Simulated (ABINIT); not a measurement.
Runs of ABINIT 10.8.3 (patched build) on YSb. The structure is cubic, space group Fm-3m (No. 225). Conventional cell: a = 6.190 Å, b = 6.190 Å, c = 6.190 Å, α = 90.00°, β = 90.00°, γ = 90.00°. Sb (site symmetry m-3m) has 6 Y at 3.10 Å as nearest neighbours. Y (site symmetry m-3m) is surrounded by 6 Sb at 3.10 Å. 

```csv
task,level,potentials or basis,k mesh,cutoff (eV),fine-grid cutoff,mesh quality,gap on the mesh (eV),pressure (GPa)
single point,LDA,JTH PAW LDA v2.0,5 × 5 × 5,408,816.342 eV,not flagged,none,-
band structure,LDA-PZ,JTH PAW LDA v2.0,8 × 8 × 8,408,816.342 eV,not flagged,none,-
single point,LDA,JTH PAW LDA v2.0,3 × 3 × 3,408,816.342 eV,coarse,none,-
band structure,LDA,PseudoDojo NC SR LDA v0.4.1 standard,8 × 8 × 8,1143,-,not flagged,none,(a)
single point,PBEsol,PseudoDojo NC SR PBEsol v0.4.1 standard,8 × 8 × 8,1088,-,not flagged,none,-2.2
```

Alike in all rows: no spin polarisation; cell as given; smearing fermi-dirac 0.05 eV.

Question: Fill in the values left out.

Answer: (a) -3.9.

Caveats: some runs use coarse meshes.

A k mesh can miss the band edges, and the runs leave out spin-orbit coupling on Sb, Y.

A gap of «none» marks a metal or a gap under the smearing width.

Not every run made on this cell is shown here.

Wall-clock times with 2 atoms in the input: LDA single point (2 runs), 3.1 to 7.9 s each on one thread; PBEsol single point, 22 s on 4 MPI ranks; LDA-PZ band structure, 67 s on one thread; LDA band structure, 8.1 min on one thread. They ran on Arm Neoverse V1 or Arm Neoverse V2. Each time covers all that its run computed. The hosts were shared with other jobs.
